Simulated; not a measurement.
## NaScO₂: how the plane-wave cutoff moves the results

The calculation used DFT PBE, scalar-relativistic, plane waves, PAW.

```
Na Sc O
1.0
     1.58300    0.91395    5.42333
    -1.58300    0.91395    5.42333
     0.00000   -1.82789    5.42333
Na Sc O
1 1 2
Direct
  0.50000 0.50000 0.50000
  0.00000 0.00000 0.00000
  0.26200 0.26200 0.26200
  0.73800 0.73800 0.73800
```

- Γ-centred k-mesh: 9×9×9
- occupation rule: Gaussian smearing, 0.02 eV
- spin treatment: unpolarised
- valence charge of the PAW sets: Na 9, Sc 11, O 6

The atoms stay fixed while the plane-wave cutoff is varied. ΔE is the energy extrapolated to zero smearing, less that of the reference run (600 eV). The cell isn't necessarily relaxed at this level. Pressure is positive in compression and holds a correction for the finite cutoff (Pulay stress).

(1) One run gave ΔE = 46.4 meV/atom and P = -0.72 GPa. Which plane-wave cutoff did it use, of 200, 250, 300, 350, 420, 500?

Results:

(1) 350 eV. All runs:

```tsv
cutoff (eV)	ΔE (meV/atom)	P (GPa)	largest change of a force component (eV/Å)	gap on mesh (eV)	plane waves at Γ
200	4381	-10.90	0.486	3.882	313
250	1122	-2.12	0.314	3.691	415
300	246	-0.20	0.042	3.807	561
350	46.4	-0.72	0.007	3.815	689
420	3.10	-0.68	0.000	3.811	907
500	0.28	-0.68	0.000	3.812	1189
600	0.00	-0.68	0.000	3.812	1575
```

Cost: 7 timed runs behind this (PBE single point; inputs of 4 atoms) took 1.4 to 5.3 s of wall time each (median 2.5 s), on 2 threads (processor not recorded). The program was a development build.
